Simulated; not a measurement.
Relax this structure to zero stress and force, keeping its symmetry:

```
CELL_PARAMETERS angstrom
2.76941 -1.43570 0.03016
2.76941 1.43570 0.03016
-1.42683 0.00000 5.65892
ATOMIC_POSITIONS crystal
Mn 0.00000 0.00000 0.00000
Cu 0.50000 0.50000 0.50000
O 0.40403 0.40403 0.18019
O 0.59597 0.59597 0.81981
```

Theory: DFT PBEsol, scalar-relativistic, plane waves, PAW.

Settings: cutoff 420 eV, Γ-centred mesh 16×16×8 on the computed 4-atom cell, Gaussian smearing of 0.10 eV; collinear spin from starting moments 3.49 0 0 0 μB.

Question: What does it relax to?

Answer: The volume goes up by 0.01 Å³/atom to 11.29 Å³/atom, and the energy changes by under 0.1 meV/atom. The cell ends with a moment of 3.99 μB (only this magnetic start was tried). Final structure:
```
CELL_PARAMETERS angstrom
2.77165 -1.43637 0.02990
2.77165 1.43637 0.02990
-1.42847 0.00000 5.65521
ATOMIC_POSITIONS crystal
Mn 0.00000 0.00000 0.00000
Cu 0.50000 0.50000 0.50000
O 0.40419 0.40419 0.18011
O 0.59581 0.59581 0.81989
```

The cell holds one magnetic atom, so it can only be ferromagnetic; an antiferromagnetic order may lie lower.

Cost: 1 run of about 11 core-minutes, on Arm Neoverse N1 (shared hosts).